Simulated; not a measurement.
Space group Pm-3m (No. 221). a = 4.014 Å, b = 4.014 Å, c = 4.014 Å, α = 90.00°, β = 90.00°, γ = 90.00°
```json
{"atom": "In", "site": "1a", "symmetry": "m-3m", "x": "0.0000", "y": "0.0000", "z": "0.0000"}
{"atom": "Pt", "site": "3c", "symmetry": "4/mm.m", "x": "0.5000", "y": "0.5000", "z": "0.0000"}
```

Equation of state of this InPt$_{3}$ structure (not necessarily the ground state), with shape and atoms relaxed at each volume where symmetry leaves them free. It has no gap at any of these volumes. These are results of DFT r2SCAN, scalar-relativistic, plane waves, PAW, not measurements.

Settings: cutoff 500 eV, Γ-centred mesh 10×10×10 on the computed 4-atom cell, Gaussian smearing of 0.10 eV; no spin polarisation.

| V (Å³/atom) | E − E(largest V) (meV/atom) | P (GPa) |
| --- | --- | --- |
| 14.231 | 117.92 | 39.33 |
| 14.716 | 18.80 | 26.56 |
| 15.201 | -45.05 | 15.98 |
| 15.686 | -79.68 | 7.22 |
| 16.172 | -90.15 | -0.01 |
| 16.657 | -80.72 | -5.96 |
| 17.142 | -54.95 | -10.87 |
| 17.789 | 0.00 | -16.07 |

Question: Fit a third-order Birch–Murnaghan equation to E(V).

Answer: V0 = 16.17 Å³/atom, B0 = 218 GPa, B0' = 5.4.

Spin-orbit coupling is left out, which matters for the bands of heavy elements.

Wall time of the runs with 4 atoms in the input, where recorded: r2SCAN single point (7 runs), 16 to 21 s each on one thread of Arm Neoverse V1; r2SCAN cell relaxation, 73 s on one thread of Intel Xeon Platinum 8375C (Ice Lake). The times give a sense of scale, and aren't a controlled comparison. The hosts were shared, and the program was a development build.
